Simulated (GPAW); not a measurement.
The system is Os.

```xyz
2
Lattice="2.7341 0.0000 0.0000 -1.3671 2.3678 0.0000 0.0000 0.0000 4.3197" Properties=species:S:1:pos:R:3 pbc="T T T"
Os    1.3671    0.7893    3.2398
Os    0.0000    1.5785    1.0799
```

- Program: GPAW 26.7.0
- Task: relaxation of cell and atoms
- Functional: SCAN
- Dispersion: D4
- Potentials or basis: GPAW PAW data sets (gpaw-data 1.2.1)
- Cutoff: 600 eV
- Basis: pw
- k mesh: 8 × 8 × 5
- Occupations: fermi-dirac, width 0.05 eV
- Spin: no spin polarisation

At the start: pressure -16.8 GPa; volume 13.98 Å³/atom.

Question: How do energy, volume and symmetry change on relaxing?

Answer: Over 3 steps the energy falls by 32.0 meV/atom and the volume is 13.39 Å³/atom (-4.2 %); space group P6_3/mmc (No. 194, to 0.05 Å).

Step by step:
```csv
step,energy change (eV),largest force (eV/Å),pressure (GPa),volume (Å³)
1,0.0000,0.0001,-16.77,27.96
2,-0.0592,0.0000,-4.79,27.10
3,-0.0639,0.0001,0.26,26.78
```

Final structure:
```
CELL_PARAMETERS angstrom
2.69706 0.00000 0.00000
-1.34853 2.33572 0.00000
0.00000 0.00000 4.25065
ATOMIC_POSITIONS crystal
Os 0.66667 0.33333 0.75000
Os 0.33333 0.66667 0.25000
```

Caveat: the real-space grid changes only in steps as the cell moves; the PAW data sets were made with another functional, which shifts forces and pressure a little; pairwise dispersion overbinds metals, which lowers pressure and volume.

The SCAN+D4 cell relaxation behind this (2 atoms in its input) took 3 min on one thread of Arm Neoverse V1. The host was shared, so the time is rough.
